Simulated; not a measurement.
The system is NaCrO2.

```
Cr Na O
1.0
     1.49540    0.86337    5.25411
    -1.49540    0.86337    5.25411
     0.00000   -1.72674    5.25411
Cr Na O
1 1 2
Direct
  0.00000 0.00000 0.00000
  0.50000 0.50000 0.50000
  0.73280 0.73280 0.73280
  0.26720 0.26720 0.26720
```

The cell is a database's computed one.

```yaml
Program: an electronic-structure code
Task: relaxation of cell and atoms
Functional: PBEsol
Dispersion: D4
Potentials_or_basis: built-in PAW
Cutoff: "420 eV (not typed: the program's choice for these potentials)"
k_mesh: 10 × 10 × 10
Occupations: fermi-dirac, width 0.05 eV
Spin: collinear spin, ferromagnetic start
Starting_moments: "[3.0, 0.0, 0.0, 0.0] μB"
```

At the start: volume 10.18 Å³/atom.

Question: Where does the relaxation end?

Answer: It ends after 7 steps and the volume is 10.00 Å³/atom (-1.7 %); space group R-3m (No. 166, to 0.05 Å); moment 3.00 μB per cell.

The path:
| step | energy change (eV) | largest force (eV/Å) | volume (Å³) |
| --- | --- | --- | --- |
| 1 | 0.0000 | 0.3250 | 40.70 |
| 2 | -0.0107 | 0.1226 | 40.33 |
| 3 | -0.0138 | 0.0069 | 40.04 |
| 4 | -0.0138 | 0.0016 | 40.04 |
| 5 | -0.0112 | 0.0020 | 40.04 |
| 6 | -0.0114 | 0.0015 | 40.01 |
| 7 | -0.0112 | 0.0016 | 40.01 |

Final structure:
```xyz
4
Lattice="1.4872 0.8586 5.2223 -1.4872 0.8586 5.2223 0.0000 -1.7172 5.2223" Properties=species:S:1:pos:R:3 pbc="T T T"
Cr    0.0000    0.0000    0.0000
Na    0.0000    0.0000    7.8334
O     0.0000    0.0000   11.4703
O     0.0000    0.0000    4.1966
```

Caveat: the plane-wave basis is chosen anew once the cell has moved, so the energies of steps on either side of that aren't comparable; the pressure holds a Pulay correction of +0.7 GPa for the finite cutoff; a cell with one magnetic atom can't hold antiferromagnetic order, which such compounds often take; the PAW data sets come from PBE, with cores solved anew for the run's functional, which leaves a small shift of forces and pressure.

Run time: the PBEsol+D4 cell relaxation behind this (4 atoms in its input) took 28 s of wall time on 2 threads of Intel Xeon Platinum 8488C (Sapphire Rapids), with a peak memory of 0.54 GiB. Command: `dft run input.yaml --threads 2 --pin off --max-ram 5632MiB --backend cpu --events-out ev --progress --plain --runs-dir out`. The host was shared, and the program was a development build.
